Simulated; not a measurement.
# RuSe2: a Se atom hops into a vacancy

One Se atom is taken out of one cell of RuSe2. How high is the barrier for its neighbour Se10, 2.47 Å away, to move into the hole? The program relaxes both ends, then the band.

Program: an electronic-structure code. Level of theory: DFT LDA, plane waves, PAW, scalar-relativistic, no spin polarisation. These are calculated values, not measurements.

**1. The structure to begin with**

The cell holds 11 atoms (Ru4Se7): a = 5.982 Å, b = 5.982 Å, c = 5.982 Å, α = 90.00°, β = 90.00°, γ = 90.00°.

The empty site lies at (-0.70, 6.73, 3.70) Å, and Se10 starts at (0.71, 5.27, 2.30) Å. All atoms were shaken by about 0.02 Å to break the symmetry.

Structure file:

```xyz
11
Lattice="5.9819 0.0000 0.0000 0.0000 5.9819 0.0000 0.0000 0.0000 5.9819" Properties=species:S:1:pos:R:3 pbc="T T T"
Ru   -0.0226    0.0056   -0.0034
Ru    2.9730    0.0204    3.0090
Ru    2.9923    3.0129   -0.0074
Ru   -0.0462    2.9670    2.9947
Se    2.2777    2.2772    2.2642
Se    0.7235    3.6971    5.2562
Se    3.6904    5.2867    0.7125
Se    3.7028    3.7462    3.7109
Se    5.2723    2.2808    0.7302
Se    0.7134    5.2659    2.2994
Se    2.2908    0.7318    5.2783
```

**2. Relaxing the ends and the band**

crystal.atoms is the first end and neb.final_atoms the second, which differs in Se10 alone.

input.yaml reads:

```yaml
crystal:
  lattice:
    - [5.98185114, 0.0, 0.0]
    - [0.0, 5.98185114, 0.0]
    - [0.0, 0.0, 5.98185114]
  atoms:
    - { symbol: Ru, position: [-0.00377999, 0.00093452, -0.00056792] }
    - { symbol: Ru, position: [0.49700874, 0.00341428, 0.50302572] }
    - { symbol: Ru, position: [0.5002366, 0.50367424, -0.00124093] }
    - { symbol: Ru, position: [-0.00772177, 0.49600784, 0.50063098] }
    - { symbol: Se, position: [0.38076272, 0.3806873, 0.3785045] }
    - { symbol: Se, position: [0.12094508, 0.61805155, 0.87868801] }
    - { symbol: Se, position: [0.61693607, 0.88379056, 0.11911816] }
    - { symbol: Se, position: [0.61900704, 0.62626365, 0.62035168] }
    - { symbol: Se, position: [0.88138067, 0.38129235, 0.12207149] }
    - { symbol: Se, position: [0.11926227, 0.88031865, 0.38440117] }
    - { symbol: Se, position: [0.38295709, 0.12234178, 0.88238673] }
kpoints:
  mp_grid: { grid: [3, 3, 3] }
magnetization:
  spin_polarized: false
scf:
  occupations: { method: fermi_dirac, width: 0.1 }
hamiltonian:
  pseudopotentials: { kind: paw }
  xc: lda
basis:
  ecutwfc: 420
neb:
  images: 3
  relax_end_points: true
  climbing: true
  f_tol: 0.1
  max_iterations: 40
  order_check: false
  final_atoms:
    - { symbol: Ru, position: [-0.00377999, 0.00093452, -0.00056792] }
    - { symbol: Ru, position: [0.49700874, 0.00341428, 0.50302572] }
    - { symbol: Ru, position: [0.5002366, 0.50367424, -0.00124093] }
    - { symbol: Ru, position: [-0.00772177, 0.49600784, 0.50063098] }
    - { symbol: Se, position: [0.38076272, 0.3806873, 0.3785045] }
    - { symbol: Se, position: [0.12094508, 0.61805155, 0.87868801] }
    - { symbol: Se, position: [0.61693607, 0.88379056, 0.11911816] }
    - { symbol: Se, position: [0.61900704, 0.62626365, 0.62035168] }
    - { symbol: Se, position: [0.88138067, 0.38129235, 0.12207149] }
    - { symbol: Se, position: [-0.1177228, 1.12427814, 0.61882109] }
    - { symbol: Se, position: [0.38295709, 0.12234178, 0.88238673] }
```

Launch:

```sh
$ dft run input.yaml --threads 4 --pin off --max-ram 8192MiB --backend cpu --events-out ev --progress --plain --runs-dir out
```

Log, shortened:

```text
Warning: neb: disabling space-group detection — the band's intermediate images generally break the endpoint symmetry, so no spatial operation reduces the k-mesh or symmetrises the density, except that a semilocal band can use its path's symmetry ahead of convergence; time reversal is [...]
Warning: RAYON_NUM_THREADS=4 ignored (pool sized by the plan → 4); use --threads N
[...]
Pseudopotentials: kind: paw
Pseudopotential: Ru, paw, valence charge 16, recommended cutoff 420 eV (normal), Ru.paw
Pseudopotential: Se, paw, valence charge 16, recommended cutoff 420 eV (normal), Se.paw
Functional definition: SPW92
[...]
parallel-image band execution: 3 concurrent image workers
NEB image 0
Crystal: 11 atoms, lattice volume = 214.046 Å³
Basis set: ecut = 420 eV, 4139 PW (Γ)
Bands: 106, of which v1, the nominal top of the filled ones, is band 88 counted from 1 (87 counted from 0)
Symmetry: 1 space group operations
k-points: 14 of 27 (time reversal used)
[...]
SCF iter   1: F=—  HF=-60717.414802 eV  |F-HF|=—  |Δ(HF+E_count)|=         —  Δρ=8.69e-3  dr2=1.18e-1  ethr=1.77e-3  ⟨swp⟩=5.4  Hψ=4944  notcnv=0  defer=9
[...]
NSCF: frozen V_eff on 14 k-points
NEB image 4
[...]
NSCF: frozen V_eff on 14 k-points
NEB end point (image 0): max|allowed force component| = 1.367e0 eV/Å (the criterion of neb.relax_end_points is 2.000e-2)
NEB end point (image 4): max|allowed force component| = 1.382e0 eV/Å (the criterion of neb.relax_end_points is 2.000e-2)
NEB image 0, for its relaxation
[...]
NEB image 0, for its relaxation
[...]
NEB image 0, for its relaxation
[...]
NEB image 0, for its relaxation
[...]
SCF iter   7: F=-60718.008907 eV  HF=-60718.008907 eV  |F-HF|=6.56e-9  |Δ(HF+E_count)|=   3.32e-8  Δρ=5.17e-6  dr2=2.47e-8  ethr=5.68e-11  ⟨swp⟩=4.0  Hψ=4225  notcnv=0
```

**3. The output, continued**

The log, continued, shortened:

```text
[...]
NEB image 0
[...]
SCF iter   1: F=—  HF=-60718.008907 eV  |F-HF|=—  |Δ(HF+E_count)|=         —  Δρ=5.17e-6  dr2=2.47e-8  ethr=1.40e-11  ⟨swp⟩=1.9  Hψ=4347  notcnv=0
[...]
NSCF: frozen V_eff on 14 k-points
NEB end point (image 0): relaxed in 28 SCF iterations, 0.614651 eV lower, largest move of an atom 0.227 Å; not tested for a saddle point
NEB image 4, for its relaxation
[...]
NEB image 4, for its relaxation
[...]
NEB image 4, for its relaxation
[...]
NEB image 4, for its relaxation
[...]
NEB image 4
[...]
NSCF: frozen V_eff on 14 k-points
NEB end point (image 4): relaxed in 29 SCF iterations, 0.457353 eV lower, largest move of an atom 0.186 Å; not tested for a saddle point
NEB image 1
[...]
NEB image 2
[...]
NEB image 3
[...]
NEB iter   1: max|band force component| = 4.333e-1 eV/Å  barrier→ = 1.9496 eV  barrier← = 1.9496 eV  CI = image 2  Δτ_max = 0.0381 Å  (47 SCF iters)
NEB image 1
[...]
NEB image 2
[...]
SCF iter   4: F=—  HF=-60716.063352 eV  |F-HF|=—  |Δ(HF+E_count)|=   9.14e-6  Δρ=2.22e-5  dr2=8.83e-7  ethr=1.44e-8  ⟨swp⟩=2.1  Hψ=1931  notcnv=0
```

**4. More of the same log**

Output, continued, shortened:

```text
SCF iter   5: F=—  HF=-60716.063351 eV  |F-HF|=—  |Δ(HF+E_count)|=   1.50e-7  Δρ=1.07e-5  dr2=3.88e-7  ethr=5.68e-11  ⟨swp⟩=4.1  Hψ=5282  notcnv=0
[...]
NEB image 3
[...]
NEB iter   2: max|band force component| = 1.440e-1 eV/Å  barrier→ = 1.9456 eV  barrier← = 1.9455 eV  CI = image 2  Δτ_max = 0.0190 Å  (20 SCF iters)
[...]
NEB iter   3: max|band force component| = 8.150e-2 eV/Å  barrier→ = 1.9454 eV  barrier← = 1.9454 eV  CI = image 2  Δτ_max = 0.0000 Å  (17 SCF iters)
SCF converged after 5 iterations
Free energy (F): -60716.063500 eV
[...]
E sigma→0 (E₀):  -60715.847304 eV
Entropy (-TS):   -0.432394 eV (-39.309 meV/atom)
Fermi energy:    12.272933 eV
[...]
--- Forces (eV/Å), atoms counted from 1 ---
  atom   1  Ru    -0.00228738    -0.00063697     0.00058022
  atom   2  Ru     0.00135942     0.00168974    -0.00017318
  atom   3  Ru     0.00143018    -0.00015338     0.00066517
[...]
    - [0.0, 0.0, 5.98185114]
  atoms:
    - { symbol: Ru, position: [-0.001038503406792989, 0.001720118206576496, 0.00043375851401308927] }
    - { symbol: Ru, position: [0.4990208068659045, 0.0016703977743260186, 0.5004007247675427] }
    - { symbol: Ru, position: [0.4989065585885902, 0.5017242289228196, 0.0004228351933810516] }
    - { symbol: Ru, position: [-0.0010034203886417116, 0.5016506355055494, 0.5003996997359091] }
    - { symbol: Se, position: [0.3745843987523117, 0.38347425441146626, 0.37752447006616563] }
    - { symbol: Se, position: [0.12181363844188445, 0.6261317361844747, 0.8822093261644119] }
    - { symbol: Se, position: [0.6171735480642705, 0.878793441421345, 0.1248113239324062] }
    - { symbol: Se, position: [0.623471722742468, 0.6199473985015052, 0.6234021487713506] }
    - { symbol: Se, position: [0.8759337031391933, 0.3772404253410833, 0.11868561011424064] }
    - { symbol: Se, position: [-0.0010595850803800386, 1.0017339800579235, 0.5003656290681437] }
    - { symbol: Se, position: [0.3806991172811919, 0.12466984867292985, 0.8759240236724346] }
```

Run time: 3.5 min. Hardware: 4 threads of Arm Neoverse V1, shared host; peak memory 1.5 GiB.

**5. Images and barrier**

The 3 inner images lie between the fixed ends 0 and 4. Energy is taken from image 0, and the path length is the program's own coordinate along the band.

```
image  path (Å)  energy (eV)   Se10 x y z (Å)  band force (eV/Å)
    0     0.000       0.0000   0.62 5.36 2.36                  -
    1     0.553       0.8785   0.29 5.69 2.69              0.082
   2*     1.105       1.9454  -0.01 5.99 2.99              0.009
    3     1.656       0.8800  -0.31 6.29 3.29              0.071
    4     2.208       0.0000  -0.64 6.62 3.62                  -
```

The star marks the climbing image.

image, energy (eV) and a bar:
```
        0      0.000 
        1      0.879 ##############
        2      1.945 ##############################
        3      0.880 ##############
        4      0.000
```

How the highest energy settled:

```
iteration  highest image above image 0 (eV)  largest band force (eV/Å)
        1                            1.9496                      0.433
        2                            1.9456                      0.144
        3                            1.9454                      0.082
```

The band as a trajectory file:

```xyz
11
Lattice="5.982 0.000 0.000 0.000 5.982 0.000 0.000 0.000 5.982" Properties=species:S:1:pos:R:3 pbc="T T T" image=0 dE=0.0000
Ru    0.027   -0.070    0.163
Ru    2.825   -0.024    2.916
Ru    3.015    2.969   -0.027
Ru    0.072    3.158    2.961
Se    2.262    2.290    2.217
Se    0.770    3.722    5.276
Se    3.694    5.213    0.726
Se    3.750    3.721    3.705
Se    5.264    2.234    0.725
Se    0.624    5.359    2.363
Se    2.263    0.720    5.220
11
Lattice="5.982 0.000 0.000 0.000 5.982 0.000 0.000 0.000 5.982" Properties=species:S:1:pos:R:3 pbc="T T T" image=1 dE=0.8785
Ru    0.010   -0.028    0.139
Ru    2.849   -0.007    2.957
Ru    3.014    2.971   -0.027
Ru    0.031    3.136    2.978
Se    2.265    2.292    2.228
Se    0.759    3.720    5.277
Se    3.693    5.226    0.723
Se    3.750    3.696    3.708
Se    5.261    2.235    0.699
Se    0.293    5.692    2.694
Se    2.289    0.724    5.220
11
Lattice="5.982 0.000 0.000 0.000 5.982 0.000 0.000 0.000 5.982" Properties=species:S:1:pos:R:3 pbc="T T T" image=2 dE=1.9454
Ru   -0.006    0.010    0.003
Ru    2.985    0.010    2.993
Ru    2.984    3.001    0.003
Ru   -0.006    3.001    2.993
Se    2.241    2.294    2.258
Se    0.729    3.745    5.277
Se    3.692    5.257    0.747
Se    3.730    3.708    3.729
Se    5.240    2.257    0.710
Se   -0.006    5.992    2.993
Se    2.277    0.746    5.240
11
Lattice="5.982 0.000 0.000 0.000 5.982 0.000 0.000 0.000 5.982" Properties=species:S:1:pos:R:3 pbc="T T T" image=3 dE=0.8800
Ru   -0.022    0.048   -0.133
Ru    3.120    0.027    3.030
Ru    2.955    3.032    0.032
Ru   -0.043    2.866    3.009
Se    2.221    2.306    2.279
Se    0.707    3.767    5.288
Se    3.681    5.279    0.766
Se    3.706    3.710    3.759
Se    5.209    2.282    0.711
Se   -0.305    6.292    3.292
Se    2.276    0.777    5.263
11
Lattice="5.982 0.000 0.000 0.000 5.982 0.000 0.000 0.000 5.982" Properties=species:S:1:pos:R:3 pbc="T T T" image=4 dE=0.0000
Ru   -0.039    0.092   -0.159
Ru    3.146    0.045    3.072
Ru    2.953    3.034    0.033
Ru   -0.086    2.842    3.025
Se    2.220    2.282    2.282
Se    0.704    3.767    5.262
Se    3.706    5.284    0.766
Se    3.707    3.713    3.769
Se    5.199    2.281    0.711
Se   -0.636    6.624    3.623
Se    2.275    0.789    5.261
```

**6. Summary of results**

| quantity | value |
| --- | --- |
| relaxation of the ends | 0.615 eV lower, moves up to 0.23 Å; 0.457 eV lower, moves up to 0.19 Å |
| barrier forwards | 1.95 eV |
| barrier backwards | 1.95 eV |
| second end relative to first | 0.000 eV |
| highest image | 2 of 0 to 4, climbing |
| band iterations | 3 |

What this shows: The barrier from the first end is 1.95 eV, 75 times kT at 300 K, which at an assumed attempt frequency of 10^13 s⁻¹ means a rate near 10^-20 s⁻¹. Both ends agree in energy to 1 meV. The input switches the test of curvatures off, so the top was not shown to be a first-order saddle. In 11 atoms the vacancy feels its images, and neither cell size nor mesh was tested.
